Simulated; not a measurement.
**Cs2AgSbBr6: the band gap up the ladder of functionals**

One table from this session's results is given with a row withheld; the runs are named, their logs left out.

The runs shown are made with an electronic-structure code. PAW datasets, plane waves. Spin-unpolarised throughout; all numbers are computed.

## The system as given

The cell was relaxed beforehand with r2SCAN.

It is cubic, Fm-3m (No. 225); a = 11.242 Å in the conventional setting, 35.52 Å³ an atom. Near Cs stand 12 Br at 3.97 Å; near Ag stand 6 Br at 2.82 Å; near Sb stand 6 Br at 2.80 Å; near Br stand 1 Sb at 2.80 Å and 1 Ag at 2.82 Å and 4 Cs at 3.97 Å.

Coordinates:

```
CELL_PARAMETERS angstrom
0.00000 5.62105 5.62105
5.62105 0.00000 5.62105
5.62105 5.62105 0.00000
ATOMIC_POSITIONS crystal
Cs 0.75000 0.75000 0.75000
Cs 0.25000 0.25000 0.25000
Ag 0.50000 0.50000 0.50000
Sb 0.00000 0.00000 0.00000
Br 0.75054 0.24946 0.24946
Br 0.24946 0.24946 0.75054
Br 0.24946 0.75054 0.75054
Br 0.24946 0.75054 0.24946
Br 0.75054 0.24946 0.75054
Br 0.75054 0.75054 0.24946
```

Set-up of the first run:

input.yaml reads:

```yaml
crystal:
  lattice:
    - [0.0, 5.6210524906, 5.6210524906]
    - [5.6210524906, 0.0, 5.6210524906]
    - [5.6210524906, 5.6210524906, 0.0]
  atoms:
    - { symbol: Cs, position: [0.75, 0.75, 0.75] }
    - { symbol: Cs, position: [0.25, 0.25, 0.25] }
    - { symbol: Ag, position: [0.5, 0.5, 0.5] }
    - { symbol: Sb, position: [0.0, 0.0, 0.0] }
    - { symbol: Br, position: [0.7505365449, 0.2494634551, 0.2494634551] }
    - { symbol: Br, position: [0.2494634551, 0.2494634551, 0.7505365449] }
    - { symbol: Br, position: [0.2494634551, 0.7505365449, 0.7505365449] }
    - { symbol: Br, position: [0.2494634551, 0.7505365449, 0.2494634551] }
    - { symbol: Br, position: [0.7505365449, 0.2494634551, 0.7505365449] }
    - { symbol: Br, position: [0.7505365449, 0.7505365449, 0.2494634551] }
kpoints:
  mp_grid: { grid: [4, 4, 4] }
  band_path:
    path:
      - [[0.0, 0.0, 0.0], [0.5, 6.232050454076e-36, 0.5], [0.625, 0.25, 0.625]]
      - [[0.375, 0.375, 0.75], [0.0, 0.0, 0.0], [0.5, 0.5, 0.5], [0.5, 0.25, 0.75], [0.5, 6.232050454076e-36, 0.5]]
    npoints: 10
hamiltonian:
  xc: pbe
scf:
  occupations: { method: fermi_dirac, width: 0.02 }
  n_extra_bands: 6
output:
  forces: true
  stress: true
  eigenvalues: true
```

Started as:

```bash
$ dft run input.yaml --threads 8 --pin off --max-ram 20275MiB --backend cpu --events-out ev --progress --plain --runs-dir out
```

Steps of the session up to this table: PBE bands along the symmetry lines; r2SCAN; HSE06 at the same geometry; PBE+SOC at the same geometry; PBE0; LDA at the same geometry; DDH-PBE0; Hartree-Fock at the same geometry.

One of the session's tables, all rows but one given; the rest of the session is left out.

| level | gap (eV) |
| --- | --- |
| PBE | 0.82 |
| r2SCAN | 1.13 |
| HSE06 | ? |
| PBE+SOC | 0.79 |
| PBE0 | 2.24 |
| LDA | 0.69 |
| DDH-PBE0 | 1.82 |
| Hartree-Fock | 7.28 |

Estimate the missing values for HSE06.

**Answer.** gap (eV): 1.58. In the column «gap (eV)» it lies between r2SCAN (1.13) and DDH-PBE0 (1.82).

Meshes: PBE 4×4×4, r2SCAN 4×4×4, HSE06 2×2×2, PBE+SOC 4×4×4, PBE0 2×2×2, LDA 4×4×4, DDH-PBE0 2×2×2, Hartree-Fock 2×2×2

In words: LDA gives the least gap, 0.69 eV, and Hartree-Fock the largest, 7.28 eV. Against HSE06, PBE is short by 0.76 eV, at 52 % of it, and r2SCAN 71 %. PBE0 lies 0.66 eV above HSE06, which differs from it by screening the long-range exchange.

Caveats from the session: Warnings in the runs' records: stress scf threshold loose, stress exchange threshold loose.

Run times: 8 timed runs behind this (inputs of 10 atoms) took 2.1 to 51 s of wall time each (median 29 s), on 8 threads of Intel Xeon 6975P-C (Granite Rapids). Of these: LDA single point, 2.1 s; r2SCAN single point, 3.8 s; PBE band structure, 3.8 s; HSE06 single point, 41 s; PBE0 single point, 44 s. Each time covers all that its run computed. The hosts were shared, so the times are rough. The program was a development build.
